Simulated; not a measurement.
Set up this calculation, as the native input.

| Item | Value |
| --- | --- |
| Task | single point |
| Functional | PBE |
| Potentials or basis | built-in PAW |
| Cutoff | 420 eV (not typed: the program's choice for these potentials) |
| k mesh | 8 × 8 × 4 |
| Occupations | gaussian, width 0.012 eV |
| Spin | no spin polarisation |

The system is Si.

```xyz
4
Lattice="3.8313 0.0000 0.0000 -1.9157 3.3180 0.0000 0.0000 0.0000 6.3326" Properties=species:S:1:pos:R:3 pbc="T T T"
Si    1.9157    1.1060    5.9336
Si    0.0000    2.2120    2.7673
Si    1.9157    1.1060    3.5653
Si    0.0000    2.2120    0.3990
```

This isn't the form of Si at room conditions, which is diamond.

These files were run (other wordings do the same):

input.yaml

```yaml
crystal:
  lattice:
    - [3.8313174605, 0.0, 0.0]
    - [-1.9156587303, 3.3180182508, 0.0]
    - [0.0, 0.0, 6.3326220002]
  atoms:
    - { symbol: Si, position: [0.6666666667, 0.3333333333, 0.9369905] }
    - { symbol: Si, position: [0.3333333333, 0.6666666667, 0.4369905] }
    - { symbol: Si, position: [0.6666666667, 0.3333333333, 0.5630095] }
    - { symbol: Si, position: [0.3333333333, 0.6666666667, 0.0630095] }
hamiltonian:
  xc: pbe
  pseudopotentials: { kind: paw }
kpoints:
  mp_grid: { grid: [8, 8, 4] }
scf:
  occupations: { method: gaussian, width: 0.012 }
output:
  forces: true
  stress: true
  eigenvalues: true
```

Potentials or basis: built-in PAW.

Command:

```bash
$ dft run input.yaml --threads 2 --pin off --max-ram 5632MiB --backend cpu --events-out ev --progress --plain --runs-dir out
```

It gave:

The pressure is 1.4 GPa. The largest force is 0.008 eV/Å. The band gap on the k mesh is 0.42 eV, indirect (least direct gap 1.03 eV).

Wall time 2 s on 2 threads of Intel(R) Xeon(R) Processor @ 2.50GHz (Skylake/Cascade Lake), on a shared host, peak memory 0.35 GiB.
